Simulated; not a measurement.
A run of the program is set up as follows.

Contents of input.yaml:

```yaml
crystal:
  lattice:
    - [3.6851279116, 0.0, 0.0]
    - [-1.8425639558, 3.1914143876, 0.0]
    - [0.0, 0.0, 6.6347506049]
  atoms:
    - { symbol: Te, position: [0.6666666667, 0.3333333333, 0.25166794] }
    - { symbol: Se, position: [0.3333333333, 0.6666666667, 0.76961768] }
    - { symbol: Ti, position: [0.0, 0.0, 0.97871539] }
hamiltonian:
  xc: pbesol
  pseudopotentials: { kind: paw_fr }
magnetization:
  noncollinear: true
  spin_orbit: true
kpoints:
  mp_grid: { grid: [8, 8, 4] }
  band_path:
    path:
      - [[0.0, 0.0, 0.0], [0.5, 0.0, 0.0], [0.3333333333, 0.3333333333, 0.0], [0.0, 0.0, 0.0], [0.0, 0.0, 0.5], [0.5, 0.0, 0.5], [0.3333333333, 0.3333333333, 0.5], [0.0, 0.0, 0.5]]
      - [[0.5, 0.0, 0.5], [0.5, 0.0, 0.0]]
      - [[0.3333333333, 0.3333333333, 0.0], [0.3333333333, 0.3333333333, 0.5]]
    npoints: 14
scf:
  occupations: { method: fermi_dirac, width: 0.05 }
  n_extra_bands: 7
output:
  forces: true
  stress: true
  eigenvalues: true
  fatbands: false
```

Potentials or basis: built-in PAW.

Command:

```bash
$ dft run input.yaml --threads 2 --pin off --max-ram 5632MiB --backend cpu --events-out ev --progress --plain --runs-dir out
```

(1) Predict the band gap on the k mesh.

(2) What does it give for the pressure?

Answers

(1) none (metal or under the smearing width).

(2) -2.6 GPa.

Caveat: this functional lacks dispersion, which binds the layers, so the pressure and a relaxed spacing across them are unreliable; the PAW data sets come from PBE, with cores solved anew for the run's functional, which leaves a small shift of forces and pressure.

Time and hardware: the PBEsol band structure with spin-orbit coupling behind this (3 atoms in its input) took 65 s on 2 threads of Arm Neoverse V2, with a peak memory of 0.83 GiB. The host was shared, and the program was a development build.
